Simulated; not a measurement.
**BaAlGeH: ab initio molecular dynamics**

These are results of an electronic-structure code, DFT PBE, scalar-relativistic, plane waves, PAW, not measurements. Settings: plane waves to 420 eV, k-mesh 2×2×2 (shifted by 0.5, 0.5, 0.5 steps), Fermi–Dirac smearing 0.22 eV. The mesh is coarse. Spin–orbit coupling is left out, which matters for the heavy elements here. No spin polarisation.

16 atoms, starting at 1.10 times the perfect crystal's volume (space group P3m1, the cell as given, not relaxed at this level); Langevin thermostat at 2600 K (friction 0.02 fs⁻¹), fixed cell; 42 steps of 0.5 fs. The run is short and not equilibrated.

First frame:

```xyz
16
Lattice="4.4851 0.0000 -5.3844 4.4851 0.0000 5.3844 0.0000 -7.7684 0.0000" Properties=species:S:1:pos:R:3 pbc="T T T"
Ba    4.4851    0.0000    0.0000
Ba    2.2425   -3.8842    0.0000
Ba    0.0000    0.0000    0.0000
Ba    6.7276   -3.8842    0.0000
Al    4.4851   -2.5895    2.9049
Al    6.7276   -6.4737   -2.4795
Al    4.4851   -2.5895   -2.4795
Al    2.2425   -6.4737   -2.4795
Ge    2.2425   -1.2947    2.4505
Ge    4.4851   -5.1789   -2.9340
Ge    6.7276   -1.2947    2.4505
Ge    4.4851   -5.1789    2.4505
H     4.4851   -2.5895    4.6861
H     6.7276   -6.4737   -0.6984
H     4.4851   -2.5895   -0.6984
H     2.2425   -6.4737   -0.6984
```

| Item | Value |
| --- | --- |
| Mean temperature over the second half | 1883 K |
| Mean pressure over the second half (kinetic part included) | -0.6 GPa |
| Mean potential energy above the perfect crystal (as given, at volume ratio 1; besides heat the difference comes from the volume, 10 % larger, and the crystal's own forces of up to 0.13 eV/Å and pressure of 0.9 GPa; its own run had another smearing, without effect beside its gap) | 148 meV/atom |
| Mean-square drift of Al from first to last step (mean shift of all atoms removed) | 0.06 Å² |
| Mean-square drift of Ba from first to last step (mean shift of all atoms removed) | 0.02 Å² |
| Mean-square drift of Ge from first to last step (mean shift of all atoms removed) | 0.03 Å² |
| Mean-square drift of H from first to last step (mean shift of all atoms removed) | 0.44 Å² |

Pair distribution functions g(r), second half of the run, up to half the cell's height:

| r (Å) | Al-Ge | Al-H | Ba-H | Ge-H |
| --- | --- | --- | --- | --- |
| 1.35 | 0.0 | 0.0 | 0.0 | 0.0 |
| 1.45 | 0.0 | 2.4 | 0.0 | 0.0 |
| 1.55 | 0.0 | 2.1 | 0.0 | 0.0 |
| 1.65 | 0.0 | 6.8 | 0.0 | 0.0 |
| 1.75 | 0.0 | 2.2 | 0.0 | 0.0 |
| 1.85 | 0.0 | 1.5 | 0.0 | 0.0 |
| 1.95 | 0.0 | 0.7 | 0.0 | 0.0 |
| 2.05 | 0.0 | 2.0 | 0.0 | 0.0 |
| 2.15 | 1.6 | 0.9 | 0.0 | 0.0 |
| 2.25 | 1.8 | 0.2 | 1.0 | 0.0 |
| 2.35 | 0.3 | 0.5 | 2.1 | 0.0 |
| 2.45 | 1.0 | 0.4 | 5.2 | 0.0 |
| 2.55 | 6.0 | 0.5 | 5.9 | 0.0 |
| 2.65 | 12.6 | 1.2 | 2.8 | 0.0 |
| 2.75 | 5.3 | 1.5 | 4.2 | 0.0 |
| 2.85 | 4.0 | 0.7 | 5.5 | 0.0 |
| 2.95 | 0.0 | 0.3 | 3.1 | 0.0 |
| 3.05 | 0.0 | 0.0 | 1.6 | 3.7 |
| 3.15 | 0.0 | 0.0 | 0.0 | 2.0 |
| 3.25 | 0.0 | 0.0 | 0.0 | 2.2 |
| 3.35 | 0.0 | 0.0 | 0.0 | 4.4 |

Along the run (potential energy from its first value; pressure with the kinetic part):

```
t (fs) T (K)  ΔE_pot (meV/atom) P (GPa)
   0.0   2438                0.0     -1.8
   0.5   2561                1.2     -1.7
   1.0   2236                4.4     -1.9
   1.5   2204                9.1     -1.8
   2.0   2038               15.2     -1.8
   2.5   2231               22.6     -1.6
   3.0   2098               30.9     -1.6
   3.5   2120               39.3     -1.5
   4.0   1964               47.3     -1.5
   4.5   1872               54.5     -1.5
   5.0   1789               60.5     -1.5
   5.5   1757               65.9     -1.5
   6.0   1599               70.9     -1.6
   6.5   1569               75.2     -1.6
   7.0   1786               79.3     -1.4
   7.5   1854               83.4     -1.3
   8.0   1740               87.2     -1.4
   8.5   1809               90.9     -1.3
   9.0   1700               94.4     -1.3
   9.5   1698               97.5     -1.3
  10.0   1746              100.2     -1.2
  10.5   1711              102.5     -1.2
  11.0   1746              104.5     -1.1
  11.5   1762              106.9     -1.1
  12.0   1740              109.9     -1.0
  12.5   1756              113.0     -1.0
  13.0   1923              116.5     -0.8
  13.5   1885              120.6     -0.8
  14.0   1848              125.5     -0.7
  14.5   1928              130.7     -0.6
  15.0   1918              136.2     -0.5
  15.5   1867              142.1     -0.4
  16.0   1812              147.5     -0.3
  16.5   1714              151.5     -0.3
  17.0   1711              153.8     -0.3
  17.5   1874              154.1     -0.2
  18.0   1883              153.2     -0.2
  18.5   1959              152.0     -0.2
  19.0   1936              149.9     -0.3
  19.5   2003              147.2     -0.3
  20.0   2121              144.7     -0.3
  20.5   2122              143.3     -0.4
  21.0   2198              143.6     -0.4
```

Wall-clock times with 16 atoms in the input: PBE single point, 2.5 s; PBE dynamics run, 72 s. They ran on 4 threads (processor not recorded). Launch command: `dft run input.yaml --threads 4 --pin off --max-ram 5120MiB --backend cpu --events-out ev --progress --plain --runs-dir out`. The times give a sense of scale, and aren't a controlled comparison. The program was a development build.
